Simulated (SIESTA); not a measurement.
The system is InP.

```
CELL_PARAMETERS angstrom
0.00000 2.76883 2.76883
2.76883 0.00000 2.76883
2.76883 2.76883 0.00000
ATOMIC_POSITIONS crystal
In 0.00000 0.00000 0.00000
P 0.50000 0.50000 0.50000
```

Measurements of this composition are mostly on another form, of space group No. 216.

| Property | Result |
| --- | --- |
| Program | SIESTA 5.4.2 |
| Task | single point |
| Functional | PBE |
| Potentials or basis | PseudoDojo 0.4 standard (PBE files) |
| Basis | DZP (energy shift 0.002 Ry; radii capped at 9.5 bohr) |
| Grid cutoff | 500 Ry |
| Energy shift | 0.002 Ry |
| k mesh | 8 × 8 × 8 |
| Occupations | fermi-dirac, width 0.05 eV |
| Spin | no spin polarisation |

On this cell: pressure 1.3 GPa; largest force zero by symmetry; band gap on the k mesh none (metal or under the smearing width).

The same run follows on a disturbed copy (atoms moved at random, drawn with an rms of 0.05 Å):

```
In P
1.0
     0.00000    2.76883    2.76883
     2.76883    0.00000    2.76883
     2.76883    2.76883    0.00000
In P
1 1
Direct
  0.98367 0.00357 0.00587
  0.51503 0.50159 0.48772
```

Task: What changes?

Result: The energy (extrapolated to zero smearing) moves by +5.6 meV/atom; pressure 1.6 GPa; largest force 0.220 eV/Å; band gap on the k mesh none (metal or under the smearing width).

Forces in eV/Å, atoms in the order of the input:
```
In  -0.113  0.073  0.174
P    0.113 -0.073 -0.174
```

Stress tensor (GPa, compression positive):
```
 1.51  0.02  0.04
 0.02  1.25 -0.02
 0.04 -0.02  2.01
```

Caveats: semicore shells carry a single zeta, which can move pressures by several GPa and volumes by a few percent; the basis of atomic orbitals isn't converged, which shifts pressures, moduli and gaps.

Of two timed runs behind this (PBE single point; inputs of 2 atoms), the shorter took 42 s of wall time and the longer 48 s, on one thread of Arm Neoverse V2. Launch command: `siesta < InP.fdf > InP.out 2>&1`. The hosts were shared, so the times are rough.
